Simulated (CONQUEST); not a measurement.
BPO4 under changes of volume

One of the cells (10.384 Å³/atom); the others are scaled copies at fixed shape and fractional positions:

```
P O B
1.0
     4.33200    0.00000    0.00000
     0.00000    4.33200    0.00000
     0.00000    0.00000    6.64000
P O B
2 8 2
Direct
  0.00000 0.00000 0.00000
  0.50000 0.50000 0.50000
  0.24000 0.63800 0.36900
  0.74000 0.13800 0.86900
  0.36200 0.24000 0.63100
  0.86200 0.74000 0.13100
  0.26000 0.86200 0.86900
  0.76000 0.36200 0.36900
  0.13800 0.26000 0.13100
  0.63800 0.76000 0.63100
  0.00000 0.50000 0.25000
  0.50000 0.00000 0.75000
```

| Property | Result |
| --- | --- |
| Program | CONQUEST 1.3 |
| Functional | PBEsol |
| Potentials or basis | PseudoDojo NC PBEsol, DZP, grid of 48 × 48 × 72 points |
| k mesh | 6 × 6 × 4 |
| Occupations | fermi-dirac, width 0.05 eV |
| Spin | no spin polarisation |

| volume (Å³/atom) | energy over the lowest point (meV/atom) | pressure (GPa) | gap on the mesh (eV) | largest force (eV/Å) |
| --- | --- | --- | --- | --- |
| 9.761 | 58.83 | 22.2 | 8.41 | 1.871 |
| 9.969 | 33.92 | 16.3 | 8.19 | 1.614 |
| 10.176 | ? | ? | ? | ? |
| 10.384 | 5.22 | 6.3 | 7.74 | 1.288 |
| 10.592 | 0.00 | 1.9 | 7.51 | 1.225 |
| 10.799 | 0.12 | -2.0 | 7.29 | 1.222 |
| 11.007 | 5.16 | -5.6 | 7.06 | 1.277 |

Task: What does the run at 10.176 Å³/atom give?

Result: Energy over the lowest point 16.28 meV/atom; pressure 10.9 GPa; gap on the mesh 7.97 eV; largest force 1.413 eV/Å.

Worked out: A Birch-Murnaghan fit of order 3 (a polynomial in V^(-2/3)) to the other rows has its minimum at 10.69 Å³/atom with B0 = V·E''(V) = 203 GPa and B' = 4.0 at fixed shape and positions, which overstates the stiffness. It gives 16.35 meV/atom at 10.176 Å³/atom, against the run's 16.28, and -dE/dV = 11.0 GPa, against 10.9. A straight line through the other rows of the gap, of slope -11.2 eV per unit of ln V, gives 7.95 eV, against the run's 7.97.

Energies are extrapolated to zero smearing.

Caveats: the basis of atomic orbitals isn't converged, which shifts pressures, moduli and gaps; forces of over 1 eV/Å show positions far from the minimum, so gaps and moduli don't describe the material at rest.

A mesh can miss the band edges.

Timing: 7 timed runs behind this (PBEsol equation of state) took 3.1 to 3.4 min of wall time each (median 3.2 min), on one thread of Intel Xeon Platinum 8259CL (Skylake/Cascade Lake). Launch command: `OMP_NUM_THREADS=1 Conquest`. The hosts were shared with other jobs, which can slow a run.
